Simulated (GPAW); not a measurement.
BiTeBr:

```
CELL_PARAMETERS angstrom
4.30963 0.00000 0.00000
-2.15481 3.73224 0.00000
0.00000 0.00000 6.80777
ATOMIC_POSITIONS crystal
Bi 0.00000 0.00000 0.00615
Te 0.33333 0.66667 0.26093
Br 0.66667 0.33333 0.73292
```

The cell is a database's computed one.

Base run:

| Quantity | Value |
| --- | --- |
| Program | GPAW 26.7.0 |
| Functional | LDA |
| Potentials or basis | the program's PAW data sets (release 1.2.1) made for this functional |
| Cutoff | 600 eV |
| Basis | pw |
| k mesh | 6 × 6 × 3 |
| Occupations | fermi-dirac, width 0.05 eV |
| Spin | no spin polarisation |

Its results: band gap on the k mesh 1.33 eV, indirect (least direct gap 1.43 eV); pressure -2.4 GPa; largest force 0.204 eV/Å.

Task: The run is repeated on the same cell with these changes: functional from LDA to r2SCAN; potentials or basis from the program's PAW data sets (release 1.2.1) made for this functional to GPAW PAW data sets (gpaw-data 1.2.1). What comes out?

Result: Band gap on the k mesh 1.74 eV, indirect (least direct gap 1.80 eV); pressure 0.1 GPa; largest force 0.060 eV/Å.

Caveats: spin-orbit coupling is left out, which as a rule narrows the gap of such compounds by several tenths of an eV; the mesh misses the band edges, which the band path finds closer together; the PAW data sets were made with another functional, which shifts forces and pressure a little (some runs).

Not every run made on this cell is shown here.

Wall time of the runs with 3 atoms in the input: LDA band structure, 93 s on one thread of Arm Neoverse V2; r2SCAN band structure, 8.6 min on one thread of Intel Xeon at 2.5 GHz (Skylake/Cascade Lake). Each time covers all that its run computed. The hosts were shared, so the times are rough.
